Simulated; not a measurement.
**Varying the input for NbN**

All trials start from this input:

```yaml
crystal:
  lattice:
    - [2.9720477118, 0.0, 0.0]
    - [-1.4860238559, 2.5738688197, 0.0]
    - [0.0, 0.0, 2.89967487]
  atoms:
    - { symbol: Nb, position: [0.66666667, 0.33333333, 0.5] }
    - { symbol: "N", position: [0.33333333, 0.66666667, 0.0] }
basis:
  ecutwfc: 420
kpoints:
  mp_grid: { grid: [6, 6, 6] }
hamiltonian:
  xc: pbe
scf:
  occupations: { method: gaussian, width: 0.1 }
output:
  forces: true
  stress: true
  eigenvalues: true
```

Command:

```bash
dft run input.yaml --threads 1 --pin off --max-ram 1331MiB --backend cpu --events-out ev --progress --plain --runs-dir out
```

The run converges in 6 SCF iterations on 28 irreducible k-points: pressure -4.14 GPa, no gap.

The inputs are trials, many of them unsound on purpose. Their numbers show the effect of the settings and aren't properties of the material. Each trial's input is given as a difference from the reference's; energies are extrapolated to zero smearing where there is one, and pressure is positive in compression. Charged cells sit in a uniform background, and their pressures hang on that convention.

Question: Trial 1 (volume scaled):

```diff
 crystal:
   lattice:
-    - [2.9720477118, 0.0, 0.0]
-    - [-1.4860238559, 2.5738688197, 0.0]
-    - [0.0, 0.0, 2.89967487]
+    - [3.308888548, 0.0, 0.0]
+    - [-1.654444274, 2.8655815408, 0.0]
+    - [0.0, 0.0, 3.2283132374]
-basis:
-  ecutwfc: 420
+basis: {}
 kpoints:
-  mp_grid: { grid: [6, 6, 6] }
+  mp_grid: { grid: [3, 3, 2] }
 hamiltonian:
-  xc: pbe
+  xc: pbesol
 scf:
-  occupations: { method: gaussian, width: 0.1 }
+  occupations: { method: gaussian, width: "0.005 Ry" }
+  max_iter: 300
+magnetization:
+  spin_polarized: true
```

How does this run end?

Answer: The run converges in 13 SCF iterations on 6 irreducible k-points: pressure -54.79 GPa, no gap, cell moment 0.00 μB. It warns that no starting moments were given; that the state wasn't tested for a lower one.

Question: Trial 2:

```diff
 kpoints:
-  mp_grid: { grid: [6, 6, 6] }
+  mp_grid: { kspacing: 0.74 }
 hamiltonian:
+  hubbard: { sites: [{ species: Nb, l: d, u: 4.4, j: 0.71 }] }
 scf:
+  n_extra_bands: 12
+  algorithm: density_mixing
+  max_iter: 78
 output:
-  forces: true
+  forces: false
```

What happens?

Answer: The run converges in 8 SCF iterations on 8 irreducible k-points: pressure -0.06 GPa, no gap. It warns that the count of filled bands differs between k-points. Under a U the state reached may not be the lowest.

Question: Trial 3:

```diff
 hamiltonian:
+  hubbard: { sites: [{ species: Nb, l: d, u_eff: 2.1 }] }
```

What does the program give?

Answer: The run converges in 8 SCF iterations on 28 irreducible k-points: pressure -2.72 GPa, no gap. It warns that the count of filled bands differs between k-points.

Question: Trial 4:

```diff
+total_charge: -1
 hamiltonian:
+  hubbard: { sites: [{ species: Nb, l: d, u_eff: 2.5 }] }
```

How does this run end?

Answer: The run converges in 8 SCF iterations on 28 irreducible k-points: pressure -26.85 GPa (with the neutralising background of the charged cell), no gap. It warns that the count of filled bands differs between k-points.

Question: Trial 5:

```diff
 crystal:
   lattice:
-    - [2.9720477118, 0.0, 0.0]
-    - [-1.4860238559, 2.5738688197, 0.0]
-    - [0.0, 0.0, 2.89967487]
+    - [-1.4860238559, 2.5738688197, 0.0]
+    - [2.9720477118, 0.0, 0.0]
+    - [0.0, 0.0, 2.89967487]
   atoms:
-    - { symbol: Nb, position: [0.66666667, 0.33333333, 0.5] }
-    - { symbol: "N", position: [0.33333333, 0.66666667, 0.0] }
+    - { symbol: Nb, position: [0.3333333333, 0.6666666667, 0.5] }
+    - { symbol: "N", position: [0.6666666667, 0.3333333333, 0.0] }
 basis:
-  ecutwfc: 420
+  ecutwfc: 30
 scf:
+  max_iter: 61
+accuracy: low
```

What happens?

Answer: The program refuses the input:

```text
Error: inconsistent input (basis.ecutwfc, kpoints): the smallest per-k basis holds n_pw = 6 plane waves (k-point 25, counted from 0 among those solved) but the deck needs at least 10 band(s) per channel, and no run solves more bands than the smallest per-k basis has plane waves …
```

Next try, with these keys changed back:

```diff
 basis:
-  ecutwfc: 30
+  ecutwfc: 420
```

The run converges in 6 SCF iterations on 28 irreducible k-points: the reference's energy to 0.01 meV per atom, pressure -4.14 GPa, no gap.

Question: Trial 6:

```diff
+magnetization:
+  spin_polarized: true
+  initial_magnetization: 3.0
+  spin_locking: { lock_magnetization: hard }
```

What does the program give?

Answer: The run converges in 9 SCF iterations on 28 irreducible k-points: energy 2.54 eV per atom above the reference, pressure 43.58 GPa, no gap, cell moment 3.00 μB. It warns that the SCF threshold is loose for the stress.

Question: Trial 7:

```diff
 hamiltonian:
-  xc: pbe
+  xc: blyp
```

What happens?

Answer: The run converges in 6 SCF iterations on 28 irreducible k-points: pressure 6.68 GPa, no gap.

Question: Trial 8:

```diff
 hamiltonian:
-  xc: pbe
+  xc: lda
 output:
+  populations: true
```

How does this run end?

Answer: The run converges in 6 SCF iterations on 28 irreducible k-points: pressure -17.94 GPa, no gap.

Question: Trial 9:

```diff
 basis:
-  ecutwfc: 420
+  ecutwfc: 250
 hamiltonian:
+  dispersion: d3bj
 scf:
-  occupations: { method: gaussian, width: 0.1 }
+  occupations: { method: methfessel_paxton, width: 0.085 }
+  mixing: { globalisation: backtrack }
+  initial_density: { chi_scale: 0, normalization: atom }
+  max_iter: 86
```

How does this run end?

Answer: The run converges in 7 SCF iterations on 28 irreducible k-points: pressure -12.66 GPa (unreliable at so low a cutoff), no gap. It warns that the cutoff lies under the recommended one, 420 eV for these potentials.

Wall-clock times with 2 atoms in the input, where recorded: PBE+D3(BJ) single point, 2.1 s; PBEsol single point, 3.3 s; LDA single point, 3.7 s; BLYP single point, 4.3 s; PBE single point (3 runs), 4 to 7.7 s each; PBE+U single point (3 runs), 4 to 6.7 s each. They ran on one thread (processor not recorded). This isn't a like-for-like benchmark. The program was a development build.
